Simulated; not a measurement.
A plane-wave DFT run (scalar-relativistic PAW potentials unless the input names others): input and command.

```yaml
crystal:
  lattice:
    - [0.0, -2.2535006075, -2.2535006075]
    - [-2.2535006075, 0.0, -2.2535006075]
    - [2.2535006075, 2.2535006075, -4.507001215]
  atoms:
    - { symbol: Ga, position: [0.5011819461, 0.5011819461, 0.4988180539] }
    - { symbol: Ga, position: [0.0011819461, 0.0011819461, -0.0011819461] }
    - { symbol: "N", position: [0.369116597, 0.369116597, 0.880883403] }
    - { symbol: "N", position: [0.869116597, 0.869116597, 0.380883403] }
basis:
  ecutwfc: 420
kpoints:
  mp_grid: { grid: [0, 12, 10] }
hamiltonian:
  xc: pbe
scf:
  occupations: { method: gaussian, width: 0.05 }
  max_iter: 60
output:
  forces: true
  eigenvalues: true
  stress: true
```

```bash
dft run input.yaml --threads 2 --pin off --max-ram 5120MiB --backend cpu --events-out ev --progress --plain --runs-dir out
```

**Question.** What will the program do with this input?

**Answer.** The program refuses it, because of a mesh with a zero (kpoints.mp_grid.grid: [12, 12, 10] → [0, 12, 10]). With the sound run's settings it is accepted.

Abridged log:
```
Error: invalid value for `kpoints.mp_grid.grid`: each dimension must be in 1..=255
```